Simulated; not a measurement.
An input:

```yaml
crystal:
  lattice:
    - [0.0, 2.5920764692, 2.5920764692]
    - [2.5920764692, 0.0, 2.5920764692]
    - [2.5920764692, 2.5920764692, 0.0]
  atoms:
    - { symbol: Th, position: [0.0, 0.0, 0.0] }
hamiltonian:
  xc: lda
  pseudopotentials:
    kind: paw_fr
    paw:
      Th: "pseudopotentials/Th.paw"
basis:
  ecutwfc: 420
  fft_grid_basis: typed
kpoints:
  mp_grid: { grid: [11, 11, 11], shift: [0, 0, 0] }
magnetization:
  noncollinear: true
  spin_orbit: true
scf:
  occupations: { method: fermi_dirac, width: 0.1 }
```

Terminal output

```
Warning: the record states the generating functional pbe (its physics header spells it `PBE`), which answers neither for hamiltonian.xc's functional nor for the lda family's — results may be inconsistent (PPs are generated against a specific XC)
Engine: dft, aarch64-unknown-linux-gnu
Pseudopotentials: kind: paw_fr
Pseudopotential: Th, paw_fr, valence charge 12, recommended cutoff 420 eV (normal) 
Functional definition: SPW92
  exchange = slater_x
  correlation = pw_c
non-collinear run that drives no moment, with spin-orbit: no starting moment large enough to seed its density (crystal.atoms[].spin), no starting occupations that ask for one, no magnetisation constraint and no magnetic field, so the semilocal B_xc is pinned to zero
Crystal: 1 atoms, lattice volume = 34.832 Å³
Basis set: ecut = 420 eV, 701 PW (Γ)
Bands: 20, of which v1, the nominal top of the filled ones, is band 12 counted from 1 (11 counted from 0)
Symmetry: 48 space group operations + 48 with time reversal
Magnetic group: BNS 225.117 (UNI 1619), of the structure as read, at distance tolerance 3.3e-5 Å
k-points: 56 of 1331
Projection manifold: j_resolved (fully-relativistic pseudo-atomic orbitals)
Non-local potential: Th, projectors of the file, l = 0: 3, l = 1: 4, l = 2: 4, l = 3: 6
PAW form: soft (Blöchl's): semilocal exchange-correlation on the pseudo side does not see the compensation charge
PAW frozen core: Th, regenerated for the run's functional, and the local potential with it (the file was generated under x = pbe(κ = 0.804, μ = 0.2195149727645171), c = pbe(β = 0.06672455060314922))
PAW one-centre angular grid: Th, 590 points (default); XC on 64 Gauss nodes
Initial density: superposition of atomic densities (chi_scale 0.1, normalization cell)
Initial wavefunctions: pseudopotential atomic-orbital guess
Functional: x = slater, c = lda
SCF iter   1: F=—  HF=-12942.329595 eV  |F-HF|=—  |Δ(HF+E_count)|=         —  Δρ=2.58e-2  dr2=3.72e-1  dr2_m=0.00e0 (ungated)  ethr=3.10e-3  |M|=0.00e0 ∫|m|=0.00e0 μB  |m|>n=0.0e0 m-floor=0.0e0 τ_xc=0.0e0  β_m=0.30  ⟨swp⟩=4.3  Hψ=3075  notcnv=0
SCF iter   2: F=—  HF=-12942.260103 eV  |F-HF|=—  |Δ(HF+E_count)|=   6.95e-2  Δρ=1.93e-2  dr2=2.12e-1  dr2_m=0.00e0 (ungated)  ethr=3.10e-3  |M|=0.00e0 ∫|m|=0.00e0 μB  |m|>n=0.0e0 m-floor=0.0e0 τ_xc=0.0e0  β_m=0.65  ⟨swp⟩=2.4  Hψ=997  notcnv=0
SCF iter   3: F=—  HF=-12942.167225 eV  |F-HF|=—  |Δ(HF+E_count)|=   9.29e-2  Δρ=2.73e-3  dr2=2.43e-3  dr2_m=0.00e0 (ungated)  ethr=1.76e-3  |M|=0.00e0 ∫|m|=0.00e0 μB  |m|>n=0.0e0 m-floor=0.0e0 τ_xc=0.0e0  β_m=0.81  ⟨swp⟩=3.4  Hψ=1316  notcnv=0
SCF iter   4: F=—  HF=-12942.167513 eV  |F-HF|=—  |Δ(HF+E_count)|=   2.88e-4  Δρ=7.93e-4  dr2=3.67e-4  dr2_m=0.00e0 (ungated)  ethr=2.03e-5  |M|=0.00e0 ∫|m|=0.00e0 μB  |m|>n=0.0e0 m-floor=0.0e0 τ_xc=0.0e0  β_m=0.76  ⟨swp⟩=2.0  Hψ=1134  notcnv=0
SCF iter   5: F=—  HF=-12942.167356 eV  |F-HF|=—  |Δ(HF+E_count)|=   1.57e-4  Δρ=7.33e-5  dr2=3.04e-6  dr2_m=0.00e0 (ungated)  ethr=3.06e-6  |M|=0.00e0 ∫|m|=0.00e0 μB  |m|>n=0.0e0 m-floor=0.0e0 τ_xc=0.0e0  β_m=0.84  ⟨swp⟩=2.5  Hψ=918  notcnv=0
SCF iter   6: F=—  HF=-12942.167356 eV  |F-HF|=—  |Δ(HF+E_count)|=   8.32e-8  Δρ=1.24e-5  dr2=9.21e-8  dr2_m=0.00e0 (ungated)  ethr=8.33e-10  |M|=0.00e0 ∫|m|=0.00e0 μB  |m|>n=0.0e0 m-floor=0.0e0 τ_xc=0.0e0  β_m=0.84  ⟨swp⟩=1.5  Hψ=1786  notcnv=0
SCF iter   7: F=-12942.167356 eV  HF=-12942.167356 eV  |F-HF|=8.22e-10  |Δ(HF+E_count)|=   3.74e-8  Δρ=1.33e-6  dr2=9.84e-10  dr2_m=0.00e0 (ungated)  ethr=7.68e-10  |M|=0.00e0 ∫|m|=0.00e0 μB  |m|>n=0.0e0 m-floor=0.0e0 τ_xc=0.0e0  ⟨swp⟩=1.0  Hψ=1726  notcnv=0
SCF 1 converged in 7 iterations: F = -12942.167356 eV  dr2 = 9.84e-10
SCF converged after 7 iterations
Magnetization: |M| = 0.0000 μB,  M = (+0.0000, +0.0000, +0.0000) μB
Absolute magnetization: 0.0000 μB (∫|m|)
  site 0: m = (+0.0000, +0.0000, +0.0000) μB, |m| = 0.0000 μB  (R = 1.51 Å)
Free energy (F): -12942.167356 eV
Harris-Foulkes:  -12942.167356 eV  (|F-HF|=8.22e-10)
Internal energy: -12942.118503 eV  (E = F + TS)
E sigma→0 (E₀):  -12942.142929 eV
Entropy (-TS):   -0.048852 eV (-48.852 meV/atom)
Fermi energy:    14.148607 eV
--- Per-component energies (eV) ---
  E_band       = -23.303150
  E_kinetic    = 225.579262
  E_local      = -354.539596  (includes V_loc(G=0)·N_el)
  E_nonlocal   = 158.191072
  E_hartree    = 87.136720
  E_xc         = -386.438526
  E_vxc        = -177.928363  (∫ρ·V_xc dr)
  E_paw        = -11755.359823  (= ΣΔE_a)
  E_vpaw       = -48.879527  (= ΣTr[D̂ρ^β])
  E_aug_tail   = -0.000001  (compensation charges beyond the density's cutoff)
  E_ewald      = -916.922788
  E_core_change = 0.235178  (= ΣΔE_core)
  E_smearing   = -0.048852  (= −TS)
  E_closure    = 0.000000  (closes the sum)
  Σ components = -12942.167356   (vs F -12942.167356, Δ=0.00e0)
```

The run behind this took 2.1 s on 4 threads (processor not recorded). The program was a development build.
